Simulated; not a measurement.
## Sensitivity of the gradients in Cs₂O to the input

This input was run with an electronic-structure code:

```yaml
crystal:
  lattice:
    - [2.1279991083, 1.228600858, 6.33]
    - [-2.1279991083, 1.228600858, 6.33]
    - [0.0, -2.457201716, 6.33]
  atoms:
    - { symbol: Cs, position: [0.255787671, 0.255787671, 0.255787671] }
    - { symbol: Cs, position: [0.744212329, 0.744212329, 0.744212329] }
    - { symbol: O, position: [0.0, 0.0, 0.0] }
kpoints:
  mp_grid: { grid: [5, 5, 5] }
scf:
  occupations: { method: fermi_dirac, width: 0.02 }
hamiltonian:
  xc: pbe
  pseudopotentials: { kind: paw }
output:
  forces: true
  stress: true
  populations: true
  efg:
    quadrupole_moments_barn: { Cs: -0.00343, O: -0.02558 }
    contact_densities: true
basis:
  ecutrho_ratio: 6
  ecutwfc: "200 eV"
```

It converged. Of its output the block on the nuclei alone is shown, without the SCF iterations, energies, forces and stress (one atom of each set):

```
--- PAW observables at the nuclei: V_zz in 10²¹ V/m², potentials from the cell's mean, atoms counted from 1 ---
  atom   1  Cs V_zz =    +7.074611   η = 0.0000   by run symmetry: allowed   C_q = -0.5867 MHz
            electrostatic potential = -9375.583265 V   contact ρ = 1900624.065507 e/Å³
  atom   3  O  V_zz =    +0.377104   η = 0.0000   by run symmetry: allowed   C_q = -0.2332 MHz
            electrostatic potential = -617.567439 V   contact ρ = 2162.424603 e/Å³
```

(1) Can these gradients be trusted, and how do they compare with a run on standard settings?

## Answers

(1) Not as converged values. Against the standard input the change is `basis.ecutrho_ratio`: not typed → 6; `basis.ecutwfc`: not typed → 200 eV. A site carries the number of its first atom; V_zz in 10²¹ V/m².

```csv
site,atom,V_zz standard,η standard,V_zz here,η here
Cs,1,7.04,0.00,7.07,0.00
O,3,0.29,0.00,0.38,0.00
```

The largest change of V_zz is on O, from 0.29 to 0.38. New warnings: cutoff below recommended. In the changed run the cutoff of 200 eV lies below the one recommended for these PAW files, so its values aren't converged ones.

On the reference run: Without spin–orbit coupling (the program notes it for Cs) the gradients can shift by some per cent, and by up to a factor of two, as the program warns.

Cost: of two timed runs behind this (inputs of 3 atoms), the shorter needed 4.4 s of wall time and the longer 7 s, on one thread of Intel Xeon Platinum 8488C (Sapphire Rapids). Launch command: `dft run input.yaml --threads 1 --pin off --max-ram 2560MiB --backend cpu --events-out ev --progress --plain --runs-dir out`. The hosts were shared with other jobs. The program was a development build.
